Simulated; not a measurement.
Runs of the program on HfRu. The structure is cubic, space group Pm-3m (No. 221). The conventional cell has a = 3.233 Å, b = 3.233 Å, c = 3.233 Å, α = 90.00°, β = 90.00°, γ = 90.00°. Hf (site symmetry m-3m) is surrounded by 8 Ru at 2.80 Å. Ru (site symmetry m-3m) is surrounded by 8 Hf at 2.80 Å.

| task | level | cell | cutoff (eV) | smearing | points for each segment of the path | gap on the mesh (eV) | pressure (GPa) |
| --- | --- | --- | --- | --- | --- | --- | --- |
| relaxation of the atoms | LDA | atoms relaxed from: atoms moved at random, drawn with an rms of 0.05 Å | 420 | methfessel-paxton 0.2 eV | - | none | -9.8 |
| relaxation of the atoms | BLYP+D3(BJ) | atoms relaxed from: atoms moved at random, drawn with an rms of 0.02 Å | 420 | methfessel-paxton 0.1 eV | - | none | -3.3 |
| band structure | LDA | atoms moved at random, drawn with an rms of 0.02 Å | 420 | methfessel-paxton 0.1 eV | 14 | none | (a) |
| band structure | r2SCAN | as given | 500 | methfessel-paxton 0.2 eV | 14 | none | -0.6 |

Alike in all rows: potentials or basis built-in PAW; no spin polarisation; k mesh 8 × 8 × 8.

Question: Fill in the values left out.

Answer: (a) -9.6.

Caveats: the PAW data sets come from PBE, with cores solved anew for the run's functional, which leaves a small shift of forces and pressure; the potentials were made for another functional, which shifts forces and pressure (some runs); pairwise dispersion overbinds metals, which lowers pressure and volume (some runs).

A k mesh can miss the band edges, and the runs leave out spin-orbit coupling on Hf, Ru.

A gap of «none» marks a metal or a gap under the smearing width.

Not every run made on this cell is shown here.

Wall time of the runs with 2 atoms in the input: r2SCAN band structure, 4.8 s; LDA band structure, 18 s; LDA relaxation, 50 s; BLYP+D3(BJ) relaxation, 60 s. They ran on one thread of Intel Xeon at 2.3 GHz. Launch command: `dft run input.yaml --threads 1 --pin off --max-ram 3584MiB --backend cpu --events-out ev --progress --plain --runs-dir out`. Each time covers all that its run computed. The hosts were shared, so the times are rough. The program was a development build.
